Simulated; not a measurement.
**LiNbO₃: field gradients at two levels of theory**

Cell: a COD entry whose atoms were relaxed with PBE, the cell held.

Space group R3c:H (No. 161); a = 5.1502, c = 13.8653 Å, γ = 120.00°.

| site | Wyckoff | site symmetry | x | y | z |
| --- | --- | --- | --- | --- | --- |
| Li | 6a | 3. | 0.0000 | 0.0000 | 0.7223 |
| Nb | 6a | 3. | 0.0000 | 0.0000 | 0.0044 |
| O | 18b | 1 | 0.6771 | 0.7106 | 0.6080 |

One atom of each set is listed; the run and its k-mesh use a cell of 10 atoms with edges of 5.50, 5.50, 5.50 Å.

First run. The numbers come from a DFT calculation (PBE, plane waves and PAW, scalar-relativistic, 420 eV cutoff, Γ-centred 7×7×7 k-points, Fermi–Dirac smearing 0.02 eV).

| site | V_zz (10²¹ V/m²) | η |
| --- | --- | --- |
| Li | 0.059 | 0.00 |
| Nb | 3.49 | 0.00 |
| O | 1.99 | 0.99 |

Second run. The same atoms and settings, except that the functional is r2SCAN and the cutoff is 500 eV.

Problem. Given the first result, estimate the second.

Solution. 

| site | V_zz | η | change of V_zz |
| --- | --- | --- | --- |
| Li | 0.060 | 0.00 | 0.00 |
| Nb | 3.52 | 0.00 | +0.03 |
| O | 2.10 | 0.88 | +0.11 |

The largest change of V_zz is on O, from 1.99 to 2.10. In per cent, |V_zz| changes by +1 on Nb, +5 on O (all sites that start above 0.5).

Without spin–orbit coupling (the program notes it for Nb) the gradients can shift by some per cent, and by up to a factor of two, as the program warns. With these PAW files V_zz is typically within 2 to 3 % of all-electron values, but misses above 10 % occur on Li.

Run times: of two timed runs behind this (inputs of 10 atoms), the shorter took 15 s of wall time and the longer 23 s, on 4 threads of Intel Xeon Platinum 8259CL (Skylake/Cascade Lake). Launch command: `dft run input.yaml --threads 4 --pin off --max-ram 8192MiB --backend cpu --events-out ev --progress --plain --runs-dir out`. The hosts were shared with other jobs. The program was a development build.
